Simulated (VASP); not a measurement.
The system is Cs2NaYF6.

```
Cs Y Na F
1.0
     0.00000    4.53750    4.53750
     4.53750    0.00000    4.53750
     4.53750    4.53750    0.00000
Cs Y Na F
2 1 1 6
Cartesian
  6.8062 6.8062 6.8062
  2.2687 2.2687 2.2687
  0.0000 0.0000 0.0000
  4.5375 4.5375 4.5375
  4.5375 4.5375 6.8062
  4.5375 4.5375 2.2687
  4.5375 6.8062 4.5375
  6.8062 4.5375 4.5375
  4.5375 2.2687 4.5375
  2.2687 4.5375 4.5375
```

- Program: VASP 6.6.1
- Task: single point
- Functional: PBE
- Potentials or basis: VASP PAW PBE potentials, release 64 (Cs_sv, Y_sv, Na_pv, F)
- Cutoff: 520 eV
- k mesh: 5 × 5 × 5
- Occupations: fermi-dirac, width 0.05 eV
- Spin: no spin polarisation

On this cell: pressure -1.2 GPa; largest force zero by symmetry; band gap on the k mesh 6.98 eV, direct.

The same run follows on a disturbed copy (atoms moved at random, drawn with an rms of 0.05 Å):

```
CELL_PARAMETERS angstrom
0.00000 4.53750 4.53750
4.53750 0.00000 4.53750
4.53750 4.53750 0.00000
ATOMIC_POSITIONS crystal
Cs 0.74422 0.75091 0.75353
Cs 0.25087 0.24626 0.25107
Y 0.00208 0.00461 0.99364
Na 0.50170 0.50434 0.50083
F 0.74673 0.74216 0.25755
F 0.24876 0.24732 0.74600
F 0.74291 0.25393 0.75716
F 0.25586 0.74524 0.75242
F 0.24122 0.75646 0.25415
F 0.76079 0.24875 0.24740
```

Question: What changes?

Answer: The energy moves by +4.5 meV/atom; pressure -1.1 GPa; largest force 1.518 eV/Å; band gap on the k mesh 6.86 eV, direct.

Forces in eV/Å, atoms in the order of the input:
```
Cs  -0.041  0.020  0.064
Cs   0.034 -0.028  0.041
Y    0.086  0.222 -0.474
Na  -0.128 -0.084 -0.182
F   -0.003 -0.061  1.516
F    0.007  0.013 -0.893
F   -0.085  1.108 -0.015
F    1.230 -0.077 -0.026
F   -0.085 -1.034  0.028
F   -1.014 -0.078 -0.060
```

Stress tensor (GPa, compression positive):
```
-1.13 -0.02 -0.04
-0.02 -1.06  0.12
-0.04  0.12 -1.13
```

Caveats: spin-orbit coupling is left out, which moves the levels of the heavy elements; an odd mesh through Γ misses points on the zone boundary, where band edges often lie; the cell's inner coordinates are idealised or old, which leaves forces on the atoms.

Cost: of two timed runs behind this (PBE single point; inputs of 10 atoms), the shorter took 1.7 min of wall time and the longer 9.5 min, on one MPI rank of AMD EPYC 9R14 (Zen 4). Launch command: `mpirun -np 1 vasp_std > vasp.out`. The hosts were shared with other jobs, which can slow a run.
